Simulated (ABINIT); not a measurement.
Crystal: Ta2C.

```xyz
3
Lattice="3.1059 0.0000 0.0000 -1.5530 2.6898 0.0000 0.0000 0.0000 4.9464" Properties=species:S:1:pos:R:3 pbc="T T T"
Ta    1.5530    0.8966    3.6999
Ta    0.0000    1.7932    1.2465
C     0.0000    0.0000    0.0000
```

Base run:

```yaml
Program: ABINIT 10.8.3 (patched build)
Functional: PBEsol
Potentials_or_basis: JTH PAW PBE v2.0
Cutoff: 626 eV
k_mesh: 10 × 10 × 6
Occupations: fermi-dirac, width 0.05 eV
Spin: no spin polarisation
```

Its results: band gap on the k mesh none (metal or under the smearing width); pressure -3.2 GPa; largest force 0.042 eV/Å.

Task: The run is repeated on the same cell with these changes: functional from PBEsol to SCAN. What comes out?

Result: Band gap on the k mesh none (metal or under the smearing width); pressure -3.9 GPa; largest force 0.193 eV/Å.

Caveats: the PAW data sets were made with another functional, which shifts forces and pressure a little.

Wall times with 3 atoms in the input: PBEsol single point, 97 s; SCAN single point, 5 min. They ran on one thread of Arm Neoverse V1. Launch command: `abinit run.abi > log 2>&1`. Each time covers all that its run computed. The hosts were shared, so the times are rough.
